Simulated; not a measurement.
**All-electron card of CaCN2**

```
Ca C N
1.0
     1.85041    1.06834    4.90481
    -1.85041    1.06834    4.90481
     0.00000   -2.13667    4.90481
Ca C N
1 1 2
Direct
  0.00000 0.00000 0.00000
  0.50000 0.50000 0.50000
  0.41500 0.41500 0.41500
  0.58500 0.58500 0.58500
```

Atoms are numbered in the order listed.

The cell comes from COD entry 1539973, which wasn't checked; take it as a given geometry.

Computed with DFT, PBE, all-electron LAPW, scalar-relativistic.

The runs use a Γ-centred 10×10×10 k mesh, Fermi–Dirac smearing of 0.01 eV, basis error target 1 meV/atom, no spin polarisation.

- Pressure at this cell: -0.97 GPa
- Band gap: 3.59 eV, indirect from T (0.5, 0.5, 0.5) to Γ
- Stress xx, yy, zz (compression positive): 1.74, 1.74, -6.37 GPa
- Largest force: 1.417 eV/Å on N3
- Smallest direct gap on the path: 4.33 eV
- Löwdin charges (with 0.32 e of the cell spilling out of the atomic basis, so their sizes and signs hang on that basis): Ca1 1.71, C2 0.29, N3 -0.84 e
- Volume per atom: 14.54 Å³

The run behind this (4 atoms in its input) took 6.6 min of wall time on one thread (processor not recorded). The program was a development build.
